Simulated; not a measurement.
BaTiO₃ under uniaxial strain: field gradients at the nuclei

Cell: a COD entry whose atoms were relaxed with PBE, the cell held.

```xyz
5
Lattice="3.9841 0.0000 0.0000 0.0000 2.8371 2.8458 0.0000 -2.8371 2.8458" Properties=species:S:1:pos:R:3 pbc="T T T"
Ba    0.0000    0.0000    0.0382
Ti    1.9921    0.0000    2.9613
O     0.0000    0.0000    2.7992
O     1.9921   -1.3929    4.2044
O     1.9921    1.3929    4.2044
```

Atom numbers follow the list; atoms alike are taken as one site, whose name carries the number of the first.

Method: Kohn–Sham DFT, PBE, plane waves and PAW, scalar-relativistic, 420 eV cutoff, Γ-centred 8×8×8 k-points, Fermi–Dirac smearing 0.02 eV.

The cell is stretched along z (the third Cartesian axis of the run's cell), x and y held, and the ions relax again each time.

```
strain along z (%)  Ba: V along z (10²¹ V/m²)  Ti: V along z (10²¹ V/m²)  O3: V along z (10²¹ V/m²)  O4: V along z (10²¹ V/m²)
                -3                      -2.04                       0.52                      -1.35                       0.14
                -2                      -1.32                       0.63                      -1.36                       0.32
                -1                      -0.68                       0.77                      -1.39                       0.47
                 0                      -0.14                       0.87                      -1.44                       0.59
                +1                          ?                          ?                          ?                          ?
                +2                       0.79                       1.11                      -1.54                       0.80
                +3                       1.17                       1.23                      -1.60                       0.87
```

Question: Estimate the row at +1 % from the others.

Answer: Ba: 0.35; Ti: 0.99; O3: -1.48; O4: 0.70. Worked for Ba: a straight line through the other 6 rows has a slope of 0.528 × 10²¹ V/m² per per cent of strain and gives 0.24 at +1 %, against 0.35 from the run; over all rows the step per per cent runs from 0.73 at the compressed end to 0.39 at the stretched end, so the response isn't a straight line. Worked for Ti: a straight line through the other 6 rows has a slope of 0.119 × 10²¹ V/m² per per cent of strain and gives 1.00 at +1 %, against 0.99 from the run, so the response is nearly linear here.

Without spin–orbit coupling (the program notes it for Ba) the gradients can shift by some per cent, and by up to a factor of two, as the program warns.

Cost: 7 timed runs behind this (inputs of 5 atoms) took 50 to 78 s of wall time each (median 56 s), on one thread of Intel Xeon Platinum 8488C (Sapphire Rapids). Launch command: `dft run input.yaml --threads 1 --pin off --max-ram 3072MiB --backend cpu --events-out ev --progress --plain --runs-dir out`. The hosts were shared, so the times are rough. The program was a development build.
